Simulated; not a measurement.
# Trial inputs on MgPd

All trials start from this input:

```yaml
crystal:
  lattice:
    - [3.15538393, 0.0, 0.0]
    - [0.0, 3.15538393, 0.0]
    - [0.0, 0.0, 3.15538393]
  atoms:
    - { symbol: Mg, position: [0.0, 0.0, 0.0] }
    - { symbol: Pd, position: [0.5, 0.5, 0.5] }
basis:
  ecutwfc: 420
kpoints:
  mp_grid: { grid: [4, 4, 4] }
hamiltonian:
  xc: pbe
scf:
  occupations: { method: gaussian, width: 0.1 }
output:
  forces: true
  stress: true
  eigenvalues: true
```

Command:

```bash
dft run input.yaml --threads 1 --pin off --max-ram 1331MiB --backend cpu --events-out ev --progress --plain --runs-dir out
```

The run converges in 6 SCF iterations on 10 irreducible k-points: pressure 4.48 GPa, no gap.

These settings were drawn at random to show what each does; none of the numbers is a converged property of the crystal. Each trial's input is given as a difference from the reference's; energies are extrapolated to zero smearing where there is one, and pressure is positive in compression.

Trial 1:

```diff
 basis:
-  ecutwfc: 420
+  ecutwfc: 160
 kpoints:
-  mp_grid: { grid: [4, 4, 4] }
+  mp_grid: { grid: [2, 2, 2] }
+  band_path: { path: [[0, 0, 0], [0.5, 0, 0], [0.5, 0.5, 0.5]], npoints: 8 }
 hamiltonian:
+  hubbard: { sites: [{ species: Pd, l: d, u_eff: 3.8 }] }
```

The run converges in 12 SCF iterations on 4 irreducible k-points: pressure 33.84 GPa (unreliable at so low a cutoff), no gap. It warns that the cutoff lies under the recommended one, 420 eV for these potentials; that the count of filled bands differs between k-points. Under a U the state reached may not be the lowest.

Trial 2 (volume scaled):

```diff
 crystal:
   lattice:
-    - [3.15538393, 0.0, 0.0]
-    - [0.0, 3.15538393, 0.0]
-    - [0.0, 0.0, 3.15538393]
+    - [3.3623841737, 0.0, 0.0]
+    - [0.0, 3.3623841737, 0.0]
+    - [0.0, 0.0, 3.3623841737]
+  symmetry: { tolerance: 0.001 }
```

The run converges in 6 SCF iterations on 10 irreducible k-points: energy 79.0 meV per atom above the reference, pressure -9.13 GPa, no gap.

Trial 3:

```diff
 basis:
+  precision: f32
 hamiltonian:
-  xc: pbe
+  xc: pbesol
 scf:
-  occupations: { method: gaussian, width: 0.1 }
+  occupations: { method: cold }
+  max_iter: 300
```

The program refuses the input:

```text
Error: YAML parse error: error: line 11 column 14: unknown variant `f32`, expected one of auto, f64
```

Next try, with these keys changed back:

```diff
 basis:
-  precision: f32
```

The run converges in 5 SCF iterations on 10 irreducible k-points: pressure 0.26 GPa, no gap.

Trial 4:

```diff
 basis:
-  ecutwfc: 420
+  ecutwfc: 270
 hamiltonian:
-  xc: pbe
+  xc: lda
```

The run converges in 6 SCF iterations on 10 irreducible k-points: pressure -4.31 GPa, no gap. It warns that the cutoff lies under the recommended one, 420 eV for these potentials.

Trial 5:

```diff
 kpoints:
-  mp_grid: { grid: [4, 4, 4] }
+  mp_grid: { grid: [1, 1, 1] }
 output:
+  dos: {}
```

The run converges in 7 SCF iterations on 1 irreducible k-point: energy 2.91 eV per atom below the reference, pressure -12.79 GPa, gap on the sampled k-points 7.51 eV (the reference is a metal, so it comes from the sampling or the changed settings).

Trial 6:

```diff
 scf:
-  occupations: { method: gaussian, width: 0.1 }
+  occupations: { method: fixed, width: 0.1 }
+  max_iter: 88
```

It warns that the bands looked metallic on the way; that the smearing width isn't read. The run stops unconverged after 88 SCF iterations:

```text
Error: did not converge after 88 iterations: dr2 = 1.49e-2 (threshold 1.00e-7), under the density mixer `msr1`, which `scf.mixing.algorithm: auto` chose by the deck's other keys (type `scf.mixing.algorithm: msr1` to keep it); at k-index 9, counted from 0 in this SCF's own list of k-points …
```

Trial 7:

```diff
 basis:
-  ecutwfc: 420
+  ecutwfc: "28 Ry"
 hamiltonian:
+  hubbard: { sites: [{ species: Pd, l: d, u: 4.9, j: 0.57 }] }
```

The run converges in 8 SCF iterations on 10 irreducible k-points: pressure 4.54 GPa, no gap. It warns that the cutoff lies under the recommended one, 420 eV for these potentials; that the count of filled bands differs between k-points.

Trial 8:

```diff
 basis:
-  ecutwfc: 420
+  ecutwfc: 260
 kpoints:
-  mp_grid: { grid: [4, 4, 4] }
+  mp_grid: { grid: [4, 1, 1], shift: [0, 0, 0.5] }
 hamiltonian:
+  hubbard:
+    sites: [{ species: Pd, l: d, u: 3.2, j: 0.67 }]
+    projectors: ortho-atomic
+  dispersion: d4
 scf:
-  occupations: { method: gaussian, width: 0.1 }
+  occupations: { method: methfessel_paxton, width: 0.17 }
+  mixing: { beta: 0.1, preconditioner: kerker_dos }
+  max_iter: 72
```

The run converges in 17 SCF iterations on 3 irreducible k-points: pressure 8.27 GPa, no gap. It warns that the cutoff lies under the recommended one, 420 eV for these potentials; that the count of filled bands differs between k-points; that the mesh lowers the symmetry.

Time and hardware: 9 of the runs behind this (inputs of 2 atoms; 1 unconverged or failed) lasted 1.2 to 11 s of wall time each (median 3.6 s), on one thread (processor not recorded). For example: LDA single point, 2.8 s; PBEsol single point, 3 s; PBE single point (3 runs), 1.2 to 3.6 s each; PBE+D4+U single point, 4.4 s; PBE+U single point (2 runs), 4.8 s each. Each time covers all that its run computed. The program was a development build.
